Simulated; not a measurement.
**BaTiO₃: single run**

The input file (plane waves):

```yaml
crystal:
  lattice:
    - [3.9915085, 0.0, 0.0]
    - [0.01009764, 3.99149853, 0.0]
    - [0.01009764, 0.0100777, 3.9914786]
  atoms:
    - { symbol: Ba, position: [0.0, 0.0, 0.0] }
    - { symbol: Ti, position: [0.487, 0.487, 0.487] }
    - { symbol: O, position: [0.5092, 0.5092, 0.0189] }
    - { symbol: O, position: [0.0189, 0.5092, 0.5092] }
    - { symbol: O, position: [0.5092, 0.0189, 0.5092] }
  symmetry: { tolerance: 0.0003 }
kpoints:
  mp_grid: { grid: [1, 1, 1], shift: [0, 0, 0] }
magnetization:
  spin_polarized: false
scf:
  occupations: { method: fermi_dirac, width: 0.0102 }
  max_iter: 50
hamiltonian:
  pseudopotentials: { kind: paw }
  xc: r2scan
basis:
  ecutwfc: 500
output:
  forces: true
  stress: true
  eigenvalues: true
```

The command:

```bash
dft run input.yaml --threads 1 --pin off --max-ram 2560MiB --backend cpu --events-out ev --progress --plain --runs-dir out
```

Origin of the cell: a database entry, scaled a little.

Output (shortened):

```
Warning: crystal.lattice misses the space group found at crystal.symmetry.tolerance 3.0e-4 in a digit that the deck types, which is why this is a warning: making the lattice exact moves one o […]
Pseudopotentials: kind: paw
Pseudopotential: Ba, paw, valence charge 10, recommended cutoff 500 eV (meta_gga), Ba.paw
Pseudopotential: Ti, paw, valence charge 12, recommended cutoff 500 eV (meta_gga), Ti.paw
Pseudopotential: O, paw, valence charge 6, recommended cutoff 500 eV (meta_gga), O.paw
Functional definition: r2SCAN
  exchange = r2scan_x(k0 = k0, k1 = k1, a1 = a1)
  correlation = r2scan_c
Crystal: 5 atoms, lattice volume = 63.593 Å³
Basis set: ecut = 500 eV, 1611 PW (Γ), exchange–correlation on 120×120×120 points (64 copies of the dense FFT grid, shifted against one another)
Bands: 25, of which v1, the nominal top of the filled ones, is band 20 counted from 1 (19 counted from 0)
[… 12 lines left out …]
Initial density: superposition of atomic densities (neutral atoms: chi_scale 0, normalization atom), corrected by the library's trained network
Functional: x = r2scan, c = r2scan; τ floored in thin density (d = 2e-4 eV/Å³)
SCF iter   1: F=—  HF=-10170.890259 eV  Δρ=9.78e-2  dr2=6.76e0  dr2_τ=1.05e0
SCF iter   2: F=—  HF=-10170.480738 eV  Δρ=1.08e-1  dr2=7.39e0  dr2_τ=9.52e-1  defer=1
SCF iter   3: F=—  HF=-10170.052559 eV  Δρ=3.43e-2  dr2=9.11e-1  dr2_τ=3.48e-2  defer=1
SCF iter   4: F=—  HF=-10169.952041 eV  Δρ=1.56e-2  dr2=1.08e-1  dr2_τ=1.25e-2  defer=1
SCF iter   5: F=—  HF=-10169.955706 eV  Δρ=7.25e-3  dr2=3.07e-2  dr2_τ=1.45e-3  defer=1
SCF iter   6: F=—  HF=-10169.954558 eV  Δρ=1.17e-3  dr2=9.51e-4  dr2_τ=2.61e-5  defer=1
SCF iter   7: F=—  HF=-10169.954597 eV  Δρ=1.14e-4  dr2=9.07e-6  dr2_τ=4.77e-7  defer=1
SCF iter   8: F=—  HF=-10169.954619 eV  Δρ=2.64e-5  dr2=4.65e-7  dr2_τ=3.54e-8  defer=1
SCF iter   9: F=-10169.954619 eV  HF=-10169.954619 eV  Δρ=8.35e-6  dr2=5.20e-8  dr2_τ=4.25e-9
SCF 1 converged in 9 iterations: F = -10169.954619 eV  dr2 = 5.20e-8
SCF converged after 9 iterations
Free energy (F): -10169.954619 eV
Harris-Foulkes:  -10169.954619 eV  (|F-HF|=3.66e-8)
Internal energy: -10169.954619 eV  (E = F + TS)
E sigma→0 (E₀):  -10169.954619 eV
Fermi energy:    11.591758 eV
[… 18 lines left out …]
  atom   1  Ba    -1.079281    -1.076555    -1.073841
  atom   2  Ti   -13.223225   -13.189825   -13.156565
  atom   3  O      3.617631     3.608495     7.049005
  atom   4  O      7.067220     3.599766     3.590689
  atom   5  O      3.617631     7.058093     3.590686
  max |Σ_I F_I| component: 2.59e-5 eV/Å
--- Stress (GPa, compression-positive) ---
       45.679781       0.111766       0.111484
        0.111766      45.679216       0.111203
        0.111484       0.111203      45.678655
  P = ⅓ Tr σ = 45.6792 GPa (456.792 kbar)
```

Problem. What is wrong with this input?

Solution. It holds one k-point for a small cell: `kpoints.mp_grid.grid` typed as [1, 1, 1]. The run converged. Its numbers aren't properties of the system.

The run took 3.1 s of wall time on 1 CPU thread(s) of a shared host, from the program's own first density.
